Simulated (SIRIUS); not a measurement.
# CoO (Fm-3m) in SIRIUS: reference runs, part 2 of 2

SIRIUS 7.12.0.

## (6) Single point, PBEsol, collinear spin, ferromagnetic start, 9.88 Å³/atom (volume scaled by 1.02)

File sirius.json:

```json
{
  "control": {
    "processing_unit": "cpu",
    "verbosity": 2,
    "num_bands_to_print": 19,
    "print_forces": true,
    "print_stress": true
  },
  "parameters": {
    "electronic_structure_method": "pseudopotential",
    "xc_functionals": ["XC_GGA_X_PBE_SOL", "XC_GGA_C_PBE_SOL"],
    "gk_cutoff": 9.8,
    "pw_cutoff": 19.6,
    "ngridk": [11, 11, 11],
    "shiftk": [0, 0, 0],
    "smearing": "fermi_dirac",
    "smearing_width": 0.0018374661,
    "num_bands": 19,
    "num_mag_dims": 1,
    "num_dft_iter": 100,
    "energy_tol": 1e-08,
    "density_tol": 1e-06
  },
  "iterative_solver": {
    "type": "davidson",
    "min_tolerance": 1e-10
  },
  "mixer": {
    "type": "anderson",
    "beta": 0.5,
    "max_history": 8
  },
  "settings": {
    "tol_ne": 1e-10,
    "pseudo_grid_cutoff": 6.5,
    "smooth_initial_mag": true
  },
  "unit_cell": {
    "lattice_vectors": [
      [0.0, 4.054627185737, 4.054627185737],
      [4.054627185737, 0.0, 4.054627185737],
      [4.054627185737, 4.054627185737, 0.0]
    ],
    "atom_coordinate_units": "lattice",
    "atom_types": ["Co", "O"],
    "atom_files": {
      "O": "O.json",
      "Co": "Co.json"
    },
    "atoms": {
      "Co": [
        [0.0, 0.0, 0.0, 0.0, 0.0, 2.0]
      ],
      "O": [
        [0.5, 0.5, 0.5, 0.0, 0.0, 0.0]
      ]
    }
  }
}
```

Potentials or basis: PseudoDojo 0.4.1 PBEsol standard (scalar relativistic).

On the command line:

```
$ upf_to_json O.upf
$ upf_to_json Co.upf
$ OMP_NUM_THREADS=4 sirius.scf --input=sirius.json --output=out.json --task=0
```

Standard output:

```text
[info] SIRIUS version : 7.12.0
[info] number of MPI ranks           : 1
[info] MPI grid                      : 1 1
[info] maximum number of OMP threads : 4
[fft] FFT context for density and potential
[fft] =====================================
[fft]   comm size                             : 1
[fft]   plane wave cutoff                     : 19.6
[fft]   grid size                             : 40 40 40   total : 64000
[fft]   grid limits                           : -19 20   -19 20   -19 20
[fft]   number of G-vectors within the cutoff : 8433
[fft]   local number of G-vectors             : 8433
[fft]   number of G-shells                    : 483
[fft] FFT context for coarse grid
[fft] =====================================
[fft]   comm size                             : 1
[fft]   plane wave cutoff                     : 19.6
[fft]   grid size                             : 40 40 40   total : 64000
[fft]   grid limits                           : -19 20   -19 20   -19 20
[fft]   number of G-vectors within the cutoff : 8433
[fft]   local number of G-vectors             : 8433
[fft]   number of G-shells                    : 483
[unit cell] lattice vectors
[unit cell]   a1 :       0.0000000000      4.0546271857      4.0546271857
[unit cell]   a2 :       4.0546271857      0.0000000000      4.0546271857
[unit cell]   a3 :       4.0546271857      4.0546271857      0.0000000000
[unit cell] reciprocal lattice vectors
[unit cell]   b1 :      -0.7748166501      0.7748166501      0.7748166501
[unit cell]   b2 :       0.7748166501     -0.7748166501      0.7748166501
[unit cell]   b3 :       0.7748166501      0.7748166501     -0.7748166501
[unit cell] unit cell volume :       133.31615497 [a.u.^3]
[unit cell] 1/sqrt(omega)    :         0.08660812
[unit cell] MT volume        :         0.00000000 ( 0.00%)
[unit cell] IT volume        :       133.31615497 (100.00%)
[... 384 lines left out ...]
[find] hartree contribution           :      45.92733920
[find] xc contribution                :     -31.91966183
[find] ewald contribution             :    -105.58219068
[find] PAW contribution               :       0.00000000
[find] smearing (-TS)                 :      -0.00114757
[find] SCF correction                 :       0.00000171
[find] Total energy                   :    -169.26675639 (Ha),    -338.53351278 (Ry)
[find] Free energy (E-TS)             :    -169.26790396 (Ha),    -338.53580792 (Ry)
[find] band gap (eV)                  :       0.00000000
[find] Efermi                         :       0.50073754
[find] iteration : 14, RMS (target) : 6.7292e-07 (1.0000e-06) , energy difference (target) : -5.6787e-11 (1.0000e-08)
[find] bands are converged : true
[find] iterative solver converged : false
[find] converged after 15 SCF iterations!
[find] Charges and magnetic moments
[find] --------------------------------------------------------------------------------
[find] atom                moment                |moment|
[find] --------------------------------------------------------------------------------
[find]    0 [  0.00000,   0.00000,   2.37088]    2.370877
[find]    1 [  0.00000,   0.00000,   0.33106]    0.331063
[find] total charge          : 23.000000
[find] total moment          : [  0.00000,   0.00000,   2.99308], magnitude : 2.993081
[find] Energy
[find] --------------------------------------------------------------------------------
[find] valence_eval_sum               :     -11.41516541
[find] <rho|V^{XC}>                   :     -25.41844885
[find] <rho|E^{XC}>                   :     -31.91966183
[find] <mag|B^{XC}>                   :      -0.15915016
[find] <rho|V^{H}>                    :      91.85467840
[find] one-electron contribution      :     -77.69224480 (Ha),    -155.38448960 (Ry)
[find] hartree contribution           :      45.92733920
[find] xc contribution                :     -31.91966183
[find] ewald contribution             :    -105.58219068
[find] PAW contribution               :       0.00000000
[find] smearing (-TS)                 :      -0.00114757
[find] SCF correction                 :       0.00000171
[find] Total energy                   :    -169.26675639 (Ha),    -338.53351278 (Ry)
[find] Free energy (E-TS)             :    -169.26790396 (Ha),    -338.53580792 (Ry)
[find] band gap (eV)                  :       0.00000000
[find] Efermi                         :       0.50073754
[ground_state] === stress tensor components [kbar] ===
[ground_state] === stress_kin ===
[ground_state] -116337.949402    0.000000   -0.000000
[ground_state]     0.000000-116337.949402    0.000000
[ground_state]    -0.000000    0.000000-116337.949402
[ground_state] === stress_har ===
[ground_state] -33785.072623    0.000000    0.000000
[ground_state]     0.000000-33785.072623    0.000000
[ground_state]     0.000000    0.000000-33785.072623
[ground_state] === stress_ewald ===
[ground_state] 77668.378828    0.000000   -0.000000
[ground_state]     0.00000077668.378828    0.000000
[ground_state]    -0.000000    0.00000077668.378828
[ground_state] === stress_vloc ===
[ground_state] 16380.042280    0.000000    0.000000
[ground_state]     0.00000016380.042280   -0.000000
[ground_state]     0.000000   -0.00000016380.042280
[ground_state] === stress_xc ===
[ground_state] -13627.770389    0.000000    0.000000
[ground_state]     0.000000-13627.770389    0.000000
[ground_state]     0.000000    0.000000-13627.770389
[ground_state] === stress_core ===
[ground_state] 31248.038445    0.000000    0.000000
[ground_state]     0.00000031248.038445   -0.000000
[ground_state]     0.000000   -0.00000031248.038445
[ground_state] === stress_nonloc ===
[ground_state] 38595.648788    0.000000   -0.000000
[ground_state]     0.00000038595.648788    0.000000
[ground_state]    -0.000000    0.00000038595.648788
[ground_state] === stress_us_nl ===
[ground_state] 38595.648788    0.000000   -0.000000
[ground_state]     0.00000038595.648788    0.000000
[ground_state]    -0.000000    0.00000038595.648788
[ground_state] === stress_total ===
[ground_state]   141.315926    0.000000   -0.000000
[ground_state]     0.000000  141.315926    0.000000
[ground_state]    -0.000000    0.000000  141.315926
[ground_state] ==== total Forces in Ha/bohr =====
[ground_state] atom:    0, force:       0.0000000      0.0000000      0.0000000
[... 14 lines left out ...]
[ground_state] atom:    0, force:       0.0000000      0.0000000      0.0000000
[ground_state] atom:    1, force:       0.0000000      0.0000000      0.0000000
[~DFT_ground_state] local op. applied: 67078
[~DFT_ground_state] evp. work count: 14840.2
[~DFT_ground_state] number of iterative solver steps: 2774
```

Results:

```
Free energy            : -4606.0143 eV
Pressure               : -14.1 GPa
Band gap on the k mesh : none (metal or under the smearing width)
Net moment             : 2.99 μB per cell
Absolute moment        : 3.01 μB per cell
```

Caveat: a cell with one magnetic atom can't hold antiferromagnetic order, which such compounds often take; semilocal functionals often make such compounds metallic where correlation or magnetic order opens a gap, which also shifts bond lengths.

## (7) Single point, PBEsol, collinear spin, ferromagnetic start, 10.07 Å³/atom (volume scaled by 1.04)

sirius.json: that of step 6 with these lines changed.

```diff
@@ -39,5 +39,5 @@
     "lattice_vectors": [
-      [0.0, 4.054627185737, 4.054627185737],
-      [4.054627185737, 0.0, 4.054627185737],
-      [4.054627185737, 4.054627185737, 0.0]
+      [0.0, 4.080956671424, 4.080956671424],
+      [4.080956671424, 0.0, 4.080956671424],
+      [4.080956671424, 4.080956671424, 0.0]
     ],
```

On the command line:

```
$ upf_to_json O.upf
$ upf_to_json Co.upf
$ OMP_NUM_THREADS=4 sirius.scf --input=sirius.json --output=out.json --task=0
```

Hardware: 4 threads of Intel Xeon Platinum 8259CL at 2.50GHz (Skylake/Cascade Lake), shared host.

It converged, with:

```
Free energy            : -4605.9769 eV
Pressure               : -16.9 GPa
Band gap on the k mesh : none (metal or under the smearing width)
Net moment             : 3.00 μB per cell
Absolute moment        : 3.02 μB per cell
```

Caveat: a cell with one magnetic atom can't hold antiferromagnetic order, which such compounds often take; semilocal functionals often make such compounds metallic where correlation or magnetic order opens a gap, which also shifts bond lengths.

## (8) Single point, PBEsol, collinear spin, ferromagnetic start, 10.27 Å³/atom (volume scaled by 1.06)

sirius.json: that of step 7 with these lines changed.

```diff
@@ -39,5 +39,5 @@
     "lattice_vectors": [
-      [0.0, 4.080956671424, 4.080956671424],
-      [4.080956671424, 0.0, 4.080956671424],
-      [4.080956671424, 4.080956671424, 0.0]
+      [0.0, 4.106950726943, 4.106950726943],
+      [4.106950726943, 0.0, 4.106950726943],
+      [4.106950726943, 4.106950726943, 0.0]
     ],
```

On the command line:

```
$ upf_to_json O.upf
$ upf_to_json Co.upf
$ OMP_NUM_THREADS=4 sirius.scf --input=sirius.json --output=out.json --task=0
```

Results (log left out):

| Quantity | Value |
| --- | --- |
| Free energy | -4605.9333 eV |
| Pressure | -19.3 GPa |
| Band gap on the k mesh | none (metal or under the smearing width) |
| Net moment | 3.00 μB per cell |
| Absolute moment | 3.02 μB per cell |

Caveat: a cell with one magnetic atom can't hold antiferromagnetic order, which such compounds often take; semilocal functionals often make such compounds metallic where correlation or magnetic order opens a gap, which also shifts bond lengths.

## (9) Equation of state, PBEsol, collinear spin, ferromagnetic start

Potentials or basis: PseudoDojo 0.4.1 PBEsol standard (scalar relativistic).

No new run: the results of the series are fitted here.

What came out:

| Item | Value |
| --- | --- |
| Equilibrium volume | 9.08 Å³/atom (rough: see the caveat) |
| Bulk modulus | 187 GPa (rough) |

Energy against volume, from the lowest point:
| volume (Å³/atom) | energy (meV/atom) |
| --- | --- |
| 9.103 | 0.00 |
| 9.297 | 3.01 |
| 9.490 | 10.36 |
| 9.684 | 21.77 |
| 9.878 | 37.00 |
| 10.071 | 55.69 |
| 10.265 | 77.51 |

Caveat: the fit is doubtful: noisy points or a state that changes with volume; the minimum lies near or beyond the end of the volumes run.

## (10) Single point, PBEsol, collinear spin, ferromagnetic start (atoms moved at random, drawn with an rms of 0.05 Å)

sirius.json: that of step 8 with these lines changed.

```diff
@@ -39,5 +39,5 @@
     "lattice_vectors": [
-      [0.0, 4.106950726943, 4.106950726943],
-      [4.106950726943, 0.0, 4.106950726943],
-      [4.106950726943, 4.106950726943, 0.0]
+      [0.0, 4.02795123464, 4.02795123464],
+      [4.02795123464, 0.0, 4.02795123464],
+      [4.02795123464, 4.02795123464, 0.0]
     ],
@@ -51,6 +51,6 @@
       "Co": [
-        [0.0, 0.0, 0.0, 0.0, 0.0, 2.0]
+        [-0.007395, 0.008297, 0.015069, 0.0, 0.0, 2.0]
       ],
       "O": [
-        [0.5, 0.5, 0.5, 0.0, 0.0, 0.0]
+        [0.497125, 0.517157, 0.495314, 0.0, 0.0, 0.0]
       ]
```

Potentials or basis: PseudoDojo 0.4.1 PBEsol standard (scalar relativistic).

On the command line:

```
$ upf_to_json O.upf
$ upf_to_json Co.upf
$ OMP_NUM_THREADS=4 sirius.scf --input=sirius.json --output=out.json --task=0
```

Standard output:

```text
[info] SIRIUS version : 7.12.0
[info] number of MPI ranks           : 1
[info] MPI grid                      : 1 1
[info] maximum number of OMP threads : 4
[fft] FFT context for density and potential
[fft] =====================================
[fft]   comm size                             : 1
[fft]   plane wave cutoff                     : 19.6
[fft]   grid size                             : 40 40 40   total : 64000
[fft]   grid limits                           : -19 20   -19 20   -19 20
[fft]   number of G-vectors within the cutoff : 8265
[fft]   local number of G-vectors             : 8265
[fft]   number of G-shells                    : 476
[fft] FFT context for coarse grid
[fft] =====================================
[fft]   comm size                             : 1
[fft]   plane wave cutoff                     : 19.6
[fft]   grid size                             : 40 40 40   total : 64000
[... 475 lines left out ...]
[ground_state]     1.11055639380.108475   -1.379687
[ground_state]    -0.965315   -1.37968739379.392152
[ground_state] === stress_us_nl ===
[ground_state] 39378.580160    1.110556   -0.965315
[ground_state]     1.11055639380.108475   -1.379687
[ground_state]    -0.965315   -1.37968739379.392152
[ground_state] === stress_total ===
[ground_state]   110.264914    0.615839   -0.539341
[ground_state]     0.615839  108.720900   -0.758413
[ground_state]    -0.539341   -0.758413  109.443498
[ground_state] ==== total Forces in Ha/bohr =====
[ground_state] atom:    0, force:       0.0000710      0.0000721     -0.0000744
[ground_state] atom:    1, force:      -0.0000713     -0.0000724      0.0000747
[ground_state] ==== ultrasoft contribution from Qij =====
[ground_state] atom:    0, force:       0.0000000      0.0000000      0.0000000
[ground_state] atom:    1, force:       0.0000000      0.0000000      0.0000000
[ground_state] ==== non-local contribution from Beta-projector =====
[ground_state] atom:    0, force:      -0.0120147     -0.0168185      0.0147634
[ground_state] atom:    1, force:      -0.0098864     -0.0138023      0.0121308
[ground_state] ==== contribution from local potential =====
[ground_state] atom:    0, force:       0.1548594      0.2168992     -0.1903449
[ground_state] atom:    1, force:      -0.1334107     -0.1869110      0.1640064
[ground_state] ==== contribution from core density =====
[ground_state] atom:    0, force:       0.0002261      0.0003178     -0.0002785
[ground_state] atom:    1, force:       0.0002262      0.0003147     -0.0002770
[ground_state] ==== Ewald forces from ions =====
[ground_state] atom:    0, force:      -0.1429997     -0.2003262      0.1757855
[ground_state] atom:    1, force:       0.1429997      0.2003262     -0.1757855
[~DFT_ground_state] local op. applied: 844384
[~DFT_ground_state] evp. work count: 187986
[~DFT_ground_state] number of iterative solver steps: 32165
```

What came out:

- Free energy: -4606.0449 eV
- Pressure: -10.9 GPa
- Largest force: 0.006 eV/Å
- Band gap on the k mesh: none (metal or under the smearing width)
- Net moment: 2.98 μB per cell
- Absolute moment: 3.00 μB per cell

Forces on the atoms (eV/Å):
```
Co   0.004  0.004 -0.004
O   -0.004 -0.004  0.004
```

Caveat: a cell with one magnetic atom can't hold antiferromagnetic order, which such compounds often take; semilocal functionals often make such compounds metallic where correlation or magnetic order opens a gap, which also shifts bond lengths.
